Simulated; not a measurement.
## Electric field gradients in CaH₄Cl₂O₂

The cell is a computed structure from the Materials Project (it need not be an observed phase), taken as it stands.

```cif
data_CaH4Cl2O2
_symmetry_space_group_name_H-M 'Pbcn'
_symmetry_Int_Tables_number 60
_cell_length_a 5.8986
_cell_length_b 7.6007
_cell_length_c 12.1259
_cell_angle_alpha 90.000
_cell_angle_beta 90.000
_cell_angle_gamma 90.000
loop_
_atom_site_label
_atom_site_type_symbol
_atom_site_symmetry_multiplicity
_atom_site_Wyckoff_symbol
_atom_site_fract_x
_atom_site_fract_y
_atom_site_fract_z
Ca Ca 4 c 0.0000 0.7824 0.7500
H5 H 8 d 0.4013 0.7153 0.6033
H13 H 8 d 0.2547 0.8510 0.5355
Cl Cl 8 d 0.7190 0.5511 0.6351
O O 8 d 0.2620 0.7865 0.6055
```

One atom of each set is listed.

Computed with an electronic-structure code: DFT, LDA, plane waves and PAW, scalar-relativistic, 420 eV cutoff, Γ-centred 4×3×2 k-points, Fermi–Dirac smearing 0.02 eV.

Conventions: |V_zz| ≥ |V_yy| ≥ |V_xx|, η = (V_xx − V_yy)/V_zz, C_Q = eQV_zz/h. ν_Q = 3|C_Q|/[2I(2I − 1)].

⁴³Ca: I = 7/2, Q = -40.80 mb; ²H: I = 1, Q = 2.858 mb; 37Cl: I = 3/2, Q = -63.93 mb; ¹⁷O: I = 5/2, Q = -25.58 mb. Q values from Pyykkö, Mol. Phys. 116, 1328 (2018).

```tsv
site	atoms	first shell	C_Q (MHz)	η	ν_Q (MHz)
Ca	4	2 O at 2.34 Å, 4 Cl at 2.79 Å	3.26	0.22	0.233
H5	8	1 O at 0.98 Å; also 1 Cl at 2.28 Å	0.252	0.13	0.379
H13	8	1 O at 0.98 Å; also 1 Cl at 2.21 Å	0.258	0.13	0.387
Cl	8	2 Ca at 2.79 Å; also 2 H at 2.21–2.28 Å	5.07	0.25	2.53
O	8	2 H at 0.98 Å, angle 107°; also 1 Ca at 2.34 Å	8.62	0.73	1.29
```

At H5 and H13 V_zz points along its bond to O (within 2°) in each case. At O V_zz stands upright on the plane of its two bonds (within 1°).

The largest force is 0.6 eV/Å, so the atoms aren't at the calculated equilibrium and relaxing them would move these values. The lattice is static: at room temperature water may turn and average the couplings of its hydrogen.

Time and hardware: the run behind this (36 atoms in its input) took 2.7 min (wall time) on one thread of Arm Neoverse N1. Command: `dft run input.yaml --threads 1 --pin off --max-ram 2560MiB --backend cpu --events-out ev --progress --plain --runs-dir out`. The host was shared, and the program was a development build.
